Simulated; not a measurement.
# Property card for LiBr

All numbers below come from DFT PBE, scalar-relativistic, plane waves, PAW.

Plane waves to 420 eV, a k mesh through Γ of 6×6×4 on the computed 4-atom cell and Gaussian smearing (0.02 eV); no spin polarisation.

The structure is relaxed at this level of theory with its symmetry kept. This wurtzite form isn't the usual stable structure of the compound.

Space group P6_3mc (No. 186). a = 4.189 Å, b = 4.189 Å, c = 6.750 Å, α = 90.00°, β = 90.00°, γ = 120.00°
```
atom site symmetry x y z
  Li    2b       3m.  0.6667  0.3333  0.8771
  Br    2b       3m.  0.6667  0.3333  0.4979
```

* Space group: P6_3mc (No. 186)
* Volume per atom: 25.65 Å³
* Formation energy from the elements' standard states (Br, Hg as crystals; uncorrected): -1.575 eV/atom
* Kohn–Sham band gap: 4.92 eV, direct at Γ
* Löwdin character of the top 1 eV of the valence band: Br 4p 98 %
* Löwdin character of the lowest 1 eV of the conduction band: Li 2s 63 %, Br 4s 22 %, unprojected 9 %
* Electron masses at the edge by Cartesian direction of the standard setting (m_e; degenerate bands sorted by energy; no spin-orbit coupling): x: 0.41; y: 0.41; z: 0.40
* Hole masses at the edge by Cartesian direction of the standard setting (m_e; degenerate bands sorted by energy; no spin-orbit coupling): x: 3.8; y: 3.8; z: 0.46
* Bulk modulus: 19.4 GPa
* Its pressure derivative: 4.2
* Electronic dielectric constant xx, yy, zz of the standard setting (independent particles): 3.0, 3.0, 3.0
* Bader charges (e): Li (2 in the cell) 0.89, Br (2 in the cell) -0.89

Cost: 14 of the runs behind this needed 3.3 to 48 s of wall time each (median 5.7 s), on 1 to 2 threads of Intel Xeon Platinum 8559C (Emerald Rapids), where recorded. Among them: PBE cell relaxation, 4 s on 2 threads; PBE fixed-volume relaxation (7 runs), 4.9 to 6.4 s each on one thread; PBE single point, 33 s on one thread. The times give a sense of scale, and aren't a controlled comparison. Some hosts were shared with other jobs. The program was a development build.
